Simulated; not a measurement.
Density of states of MnNi (Pm-3m, a = 2.920 Å, b = 2.920 Å, c = 2.920 Å, α = 90.00°, β = 90.00°, γ = 90.00°), in states per eV and primitive cell, averaged over bins of 0.4 eV. The calculation used DFT r2SCAN, scalar-relativistic, plane waves, PAW.

Settings: cutoff 500 eV, Γ-centred mesh 16×16×12 on the computed 2-atom cell, Gaussian smearing of 0.10 eV; collinear spin from starting moments 4.15 1.1 μB.

The cell is relaxed at this level. The states (both spins) are summed by tetrahedra on a 24×24×18 mesh at the self-consistent density. Energies are bin centres; the table starts no lower than −8 eV and ends at 6 eV, or lower where the solved bands end.

It is a metal at this level.

```tsv
E − E_F (eV)	total	Ni 3d down	Mn 3d down	Mn 3d up	Ni 3d up	Mn 4s up	Ni 4s up
-7.85	0.20	0.00	0.00	0.00	0.00	0.05	0.05
-7.45	0.24	0.00	0.00	0.00	0.00	0.06	0.06
-7.05	0.28	0.00	0.00	0.01	0.01	0.07	0.07
-6.65	0.34	0.01	0.00	0.02	0.01	0.08	0.08
-6.25	0.44	0.01	0.01	0.05	0.03	0.09	0.10
-5.85	0.88	0.02	0.01	0.25	0.15	0.10	0.17
-5.45	1.50	0.03	0.02	0.55	0.45	0.12	0.12
-5.05	2.11	0.04	0.03	0.84	0.79	0.12	0.07
-4.65	1.63	0.07	0.05	0.63	0.63	0.04	0.01
-4.25	3.38	0.27	0.11	1.27	1.41	0.01	0.01
-3.85	3.76	0.43	0.13	1.21	1.58	0.05	0.05
-3.45	3.05	0.61	0.17	0.81	1.12	0.05	0.04
-3.05	3.13	1.36	0.25	0.51	0.79	0.02	0.02
-2.65	6.52	1.92	0.27	1.83	2.34	0.02	0.02
-2.25	6.65	3.08	0.35	1.61	1.35	0.02	0.05
-1.85	4.37	1.53	0.34	1.39	0.68	0.02	0.06
-1.45	2.28	0.17	0.26	0.83	0.67	0.03	0.05
-1.05	0.45	0.03	0.03	0.10	0.09	0.02	0.04
-0.65	0.28	0.00	0.00	0.09	0.05	0.05	0.04
-0.25	0.47	0.14	0.01	0.09	0.05	0.08	0.04
0.15	1.34	0.76	0.15	0.07	0.04	0.08	0.05
0.55	1.39	0.53	0.43	0.06	0.03	0.07	0.05
0.95	1.66	0.39	0.83	0.04	0.03	0.06	0.05
1.35	2.27	0.39	1.46	0.04	0.02	0.06	0.04
1.75	1.74	0.13	1.28	0.03	0.02	0.05	0.04
2.15	1.49	0.08	1.11	0.02	0.02	0.04	0.04
2.55	1.76	0.13	1.35	0.02	0.01	0.04	0.03
2.95	1.95	0.15	1.53	0.01	0.01	0.03	0.03
3.35	0.57	0.03	0.31	0.01	0.01	0.02	0.02
3.75	0.47	0.01	0.24	0.01	0.01	0.02	0.02
4.15	0.91	0.01	0.55	0.00	0.00	0.01	0.01
4.55	0.57	0.01	0.25	0.00	0.00	0.01	0.01
4.95	0.42	0.01	0.15	0.00	0.00	0.01	0.01
5.35	0.40	0.01	0.09	0.01	0.00	0.02	0.05
5.75	0.58	0.01	0.06	0.02	0.01	0.10	0.13
```

The columns after the total are the main Löwdin projections on the occupied valence shells of the potentials; 2 others are left out. The rest of the total lies in those, in shells that are empty in the free atom, which aren't projected, and between the atoms.

The state reached may not be the lowest one. Only parallel moments were tried here.

Only this magnetic start was tried.

Cost: 3 timed runs behind this needed 40 s to 5.1 min of wall time each, on 1 to 8 threads (processor not recorded). The program was a development build.
